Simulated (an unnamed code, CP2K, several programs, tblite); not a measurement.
Energy against volume for Sr3AsN (Pm-3m) from a database structure, at fixed shape and fractional coordinates, computed by several methods (PBE and r2SCAN, where shown, with plane waves in the unnamed code); the cell shown is that of r2SCAN. It is cubic, Pm-3m (No. 221); conventional cell a = 5.087 Å, 26.33 Å³ an atom. Sr has 2 N at 2.54 Å and 4 As at 3.60 Å; As has 12 Sr at 3.60 Å; N has 6 Sr at 2.54 Å. The values are computed, spin-unpolarised, and not measurements. Energies count from each curve's lowest point; fits are third-order Birch-Murnaghan.

```cif
data_structure
_symmetry_space_group_name_H-M 'Pm-3m'
_symmetry_Int_Tables_number 221
_cell_length_a 5.0872
_cell_length_b 5.0872
_cell_length_c 5.0872
_cell_angle_alpha 90.000
_cell_angle_beta 90.000
_cell_angle_gamma 90.000
_cell_volume 131.65
loop_
_atom_site_label
_atom_site_type_symbol
_atom_site_symmetry_multiplicity
_atom_site_Wyckoff_symbol
_atom_site_fract_x
_atom_site_fract_y
_atom_site_fract_z
_atom_site_occupancy
Sr1 Sr 3 c 0.00000 0.50000 0.50000 1
As1 As 1 a 0.00000 0.00000 0.00000 1
N1 N 1 b 0.50000 0.50000 0.50000 1
```

GFN2-xTB (tblite), on the shape of the cell shown, as a cluster of 40 atoms at the zone centre:
```
V (Å³/atom)  E (meV/atom)
     23.171          0.00
     24.750         17.83
     26.330         44.44
     27.910         73.75
     29.490        103.99
```
This method gives a far smaller gap than DFT in a full basis, or none.
The lowest point is an end point, so the minimum isn't bracketed.

light PBE (260 eV, its own mesh), on the shape of the cell shown:
```
V (Å³/atom)  E (meV/atom)
     24.224         69.21
     25.277          0.00
     26.330         14.53
     27.383          1.12
     28.437          1.75
     29.490         37.35
```
The points scatter about a smooth fit, as a low cutoff and a light mesh can make them, so no fit is quoted.

PBE/DZVP (CP2K), on the shape of the cell shown:

| V (Å³/atom) | E (meV/atom) |
| --- | --- |
| 23.171 | 101.71 |
| 24.750 | 29.30 |
| 26.330 | 0.00 |
| 27.910 | 2.41 |
| 29.490 | 28.19 |

V₀ = 26.96 Å³ an atom and B₀ = 48 GPa.

**Question.** r2SCAN, on the shape of its own relaxed cell, gives
```
V (Å³/atom)  E (meV/atom)
     24.750         17.07
     25.540          4.01
     26.330          0.00
     27.120          3.74
     27.910         14.10
```
What equilibrium volume and bulk modulus follow?

**Answer.** V₀ = 26.32 Å³ an atom and B₀ = 52 GPa.

PBE/SZV (CP2K), on the shape of the cell shown:

| V (Å³/atom) | E (meV/atom) |
| --- | --- |
| 23.171 | 673.66 |
| 24.750 | 418.99 |
| 26.330 | 232.68 |
| 27.910 | 97.32 |
| 29.490 | 0.00 |

This method gives a far smaller gap than DFT in a full basis, or none.
The lowest point is an end point, so the minimum isn't bracketed.

Spin-orbit coupling is left out.

Wall times, where recorded: PBE single point in the unnamed code (6 runs, 5 atoms), 0.59 to 0.79 s each on 2 threads; r2SCAN single point in the unnamed code (5 runs, 5 atoms), 4.5 to 4.7 s each on 2 threads. They ran on Arm Neoverse V1. The times give a sense of scale, and aren't a controlled comparison. The hosts were shared, and the unnamed code was a development build.
